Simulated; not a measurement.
# RbNbCl₆: do the settings matter for the field gradients?

Cell: a computed structure from the Materials Project (it need not be an observed phase), atoms as given.

Space group C2/c (No. 15); a = 12.0882, b = 6.2777, c = 12.2077 Å, β = 101.71°.

```csv
site,Wyckoff,site symmetry,x,y,z
Rb,4e,2,0.5000,0.3934,0.7500
Nb,4c,-1,0.2500,0.7500,0.5000
Cl5,8f,1,0.4205,0.8954,0.6055
Cl9,8f,1,0.7141,0.0854,0.6647
Cl13,8f,1,0.1486,0.9429,0.0366
```

One atom of each set is listed; the run and its k-mesh use a cell of 16 atoms with edges of 6.81, 6.81, 12.21 Å.

Reference run. All values are calculated (DFT, PBE, plane waves and PAW, scalar-relativistic, 420 eV cutoff, Γ-centred 5×5×3 k-points, Fermi–Dirac smearing 0.02 eV), not measured.

**Question.** The input is changed as follows: `hamiltonian.hubbard`: not typed → {sites: [{species: Nb, l: d, u_eff: 2.0}], double_counting: amf}. What happens to V_zz (10²¹ V/m²) and η?

**Answer.** 

```
site  V_zz reference  η reference  V_zz changed  η changed
  Rb           -0.24         0.06         -0.25       0.03
  Nb           -0.23         0.31         -0.23       0.43
 Cl5            7.96         0.15          8.46       0.14
 Cl9            7.38         0.29          7.90       0.27
Cl13            7.11         0.16          7.65       0.15
```

The largest change of V_zz is on Cl13, from 7.11 to 7.65. In per cent, |V_zz| changes by +6 to +8 on Cl (all sites that start above 0.5). SCF iterations: 7 and 10.

On the reference run: Without spin–orbit coupling (the program notes it for Nb and Rb) the gradients can shift by some per cent, and by up to a factor of two, as the program warns.

Of two timed runs behind this (inputs of 16 atoms), the shorter took 43 s of wall time and the longer 59 s, on one thread of Intel Xeon Platinum 8488C (Sapphire Rapids). Launch command: `dft run input.yaml --threads 1 --pin off --max-ram 2560MiB --backend cpu --events-out ev --progress --plain --runs-dir out`. The hosts were shared with other jobs. The program was a development build.
